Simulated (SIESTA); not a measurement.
LaSb under changes of volume

One of the cells (34.853 Å³/atom); the others are scaled copies at fixed shape and fractional positions:

```
La Sb
1.0
     0.00000    3.26649    3.26649
     3.26649    0.00000    3.26649
     3.26649    3.26649    0.00000
La Sb
1 1
Cartesian
  0.0000 0.0000 0.0000
  3.2665 3.2665 3.2665
```

- Program: SIESTA 5.4.2
- Functional: PBEsol
- Potentials or basis: PseudoDojo 0.4 standard (PBEsol files)
- Basis: DZP (energy shift 0.003 Ry; two zetas on semicore shells)
- Grid cutoff: 800 Ry
- Energy shift: 0.003 Ry
- k mesh: 7 × 7 × 7
- Occupations: fermi-dirac, width 0.05 eV
- Spin: no spin polarisation

| volume (Å³/atom) | energy over the lowest point (meV/atom) | pressure (GPa) |
| --- | --- | --- |
| 32.120 | ? | ? |
| 32.803 | 6.66 | 2.2 |
| 33.487 | 0.00 | 1.0 |
| 34.853 | 2.18 | -1.3 |
| 35.537 | 9.74 | -2.2 |
| 36.220 | 21.08 | -3.1 |

Problem. What does the run at 32.120 Å³/atom give?

Solution. Energy over the lowest point 19.10 meV/atom; pressure 3.7 GPa.

Worked out: A Birch-Murnaghan fit of order 3 (a polynomial in V^(-2/3)) to the other rows has its minimum at 34.00 Å³/atom with B0 = V·E''(V) = 57 GPa and B' = 5.1. It gives 19.33 meV/atom at 32.120 Å³/atom, against the run's 19.10, and -dE/dV = 3.7 GPa, against 3.7.

Energies are extrapolated to zero smearing.

Caveats: the basis of atomic orbitals isn't converged, which shifts pressures, moduli and gaps.

Cost: 6 timed runs behind this (PBEsol single point; inputs of 2 atoms) took 84 s to 1.9 min of wall time each (median 1.7 min), on one thread of Intel Xeon Platinum 8259CL (Skylake/Cascade Lake). Launch command of the longest: `siesta LaSb.fdf > LaSb.out 2>&1`. The hosts were shared with other jobs.
